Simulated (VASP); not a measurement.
The system is VS2.

```
CELL_PARAMETERS angstrom
3.26967 0.00000 0.00000
-1.63483 2.83161 0.00000
0.00000 0.00000 5.93307
ATOMIC_POSITIONS crystal
V 0.00000 0.00000 0.00000
S 0.33333 0.66667 0.23938
S 0.66667 0.33333 0.76062
```

The cell is a database's computed one.

```yaml
Program: VASP 6.6.1
Task: single point
Functional: PBE
Potentials_or_basis: VASP PAW PBE potentials, release 64 (V_sv, S)
Cutoff: 520 eV
k_mesh: 9 × 9 × 5
Occupations: fermi-dirac, width 0.05 eV
Spin: collinear spin, ferromagnetic start
Starting_moments: "[2.0, 0.0, 0.0] μB"
```

On this cell: pressure -0.8 GPa; largest force 0.162 eV/Å; net moment 0.71 μB per cell; site moments V +0.72; S -0.04 μB; band gap on the k mesh none (metal or under the smearing width).

The same run follows on a disturbed copy (atoms moved at random, drawn with an rms of 0.05 Å):

```
CELL_PARAMETERS angstrom
3.26967 0.00000 0.00000
-1.63483 2.83161 0.00000
0.00000 0.00000 5.93307
ATOMIC_POSITIONS crystal
V 0.00579 0.00576 0.00531
S 0.35101 0.67470 0.24397
S 0.68449 0.34640 0.74826
```

Question: What does the disturbed cell give?

Answer: The energy (extrapolated to zero smearing) moves by +14.4 meV/atom; pressure -3.9 GPa; largest force 0.934 eV/Å; net moment 0.70 μB per cell; site moments V +0.74; S -0.04, -0.06 μB; band gap on the k mesh none (metal or under the smearing width).

Forces on the atoms (eV/Å):
```
V    0.082  0.023 -0.839
S   -0.091  0.018 -0.094
S    0.009 -0.041  0.933
```

Stress tensor (GPa, compression positive):
```
-4.31  0.19 -0.41
 0.19 -4.33  0.24
-0.41  0.24 -3.21
```

Caveats: this functional lacks dispersion, which binds the layers, so the pressure and a relaxed spacing across them are unreliable (some runs).

Of two timed runs behind this (PBE single point; inputs of 3 atoms), the shorter took 1.8 min of wall time and the longer 6.9 min, on one MPI rank of Intel Xeon Platinum 8488C (Sapphire Rapids). Launch command: `mpirun -np 1 vasp_std > vasp.out`. The hosts were shared with other jobs.
